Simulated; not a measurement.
# Response of Li2O to small distortions

```xyz
3
Lattice="0.0000 2.3095 2.3095 2.3095 0.0000 2.3095 2.3095 2.3095 0.0000" Properties=species:S:1:pos:R:3 pbc="T T T"
Li    1.1547    1.1547    1.1547
Li    3.4642    3.4642    3.4642
O     0.0000    0.0000    0.0000
```

Atom numbers follow the list: Li1, Li2, O3.

Conventional cell: a = 4.619 Å, b = 4.619 Å, c = 4.619 Å, α = 90.00°, β = 90.00°, γ = 90.00°. Around Li (atom 1) lie 4 O at 2.00 Å. O (atom 3) is surrounded by 8 Li at 2.00 Å.

The cell is COD entry 1011372, as deposited and not checked against the literature; nothing was relaxed.

Computed with an electronic-structure code, DFT, PBEsol, all-electron PAW with datasets made for the crystal, scalar-relativistic.

Sampling and basis: a Γ-centred 9×9×9 k mesh, Fermi–Dirac smearing of 0.03 eV, cutoff 400 eV (chosen by the program for this cell), no spin polarisation.

The unchanged cell is at -2.13 GPa.

Semilocal functionals give too small gaps.

x, y and z are the Cartesian axes of the cell as listed; fractional coordinates follow a strain, and an engineering shear is twice the off-diagonal strain component.

Vzz stands for the principal value of largest size of the field-gradient tensor, whatever its axis.

(1) One change gave: energy change +2 meV/atom; stress change (xx, yy, zz, yz, xz, xy) 0.10, 0.10, 0.10, -1.03, -1.03, -1.03 GPa, compression positive; Vzz in 10²¹ V/m²: Li1 0 → 0.02 (η = 0.00), O3 0 → 0.62 (η = 0.00); gap on the k mesh 4.93 → 4.91 eV. Which change was it?
A. equal xy, yz and zx engineering shear strains of +2 %
B. equal xy, yz and zx engineering shear strains of +1 %
C. equal xy, yz and zx engineering shear strains of -2 %
D. equal xy, yz and zx engineering shear strains of -1 %

Answers

(1) A. For equal xy, yz and zx engineering shear strains of -2 %: energy change +2 meV/atom; stress change (xx, yy, zz, yz, xz, xy) 0.11, 0.11, 0.11, 1.12, 1.12, 1.12 GPa, compression positive; Vzz in 10²¹ V/m²: Li1 0 → -0.03 (η = 0.00), O3 0 → -0.64 (η = 0.00); gap on the k mesh 4.93 → 4.89 eV. For equal xy, yz and zx engineering shear strains of -1 %: energy change under 1 meV/atom; stress change (xx, yy, zz, yz, xz, xy) 0.03, 0.03, 0.03, 0.55, 0.55, 0.55 GPa, compression positive; Vzz in 10²¹ V/m²: Li1 0 → -0.01 (η = 0.00), O3 0 → -0.32 (η = 0.00); gap on the k mesh 4.93 → 4.91 eV. For equal xy, yz and zx engineering shear strains of +1 %: energy change under 1 meV/atom; stress change (xx, yy, zz, yz, xz, xy) 0.03, 0.03, 0.03, -0.53, -0.53, -0.53 GPa, compression positive; Vzz in 10²¹ V/m²: Li1 0 → 0.01 (η = 0.00), O3 0 → 0.31 (η = 0.00); gap on the k mesh 4.93 → 4.92 eV.

Cost: 5 timed runs behind this (inputs of 3 atoms) took 6.7 to 9.2 s of wall time each (median 8.1 s), on one thread of Arm Neoverse V1 or Arm Neoverse V2. Launch command: `dft run input.yaml --threads 1 --pin off --max-ram 4096MiB --backend cpu --events-out ev --progress --plain --runs-dir out`. The hosts were shared, so the times are rough. The program was a development build.
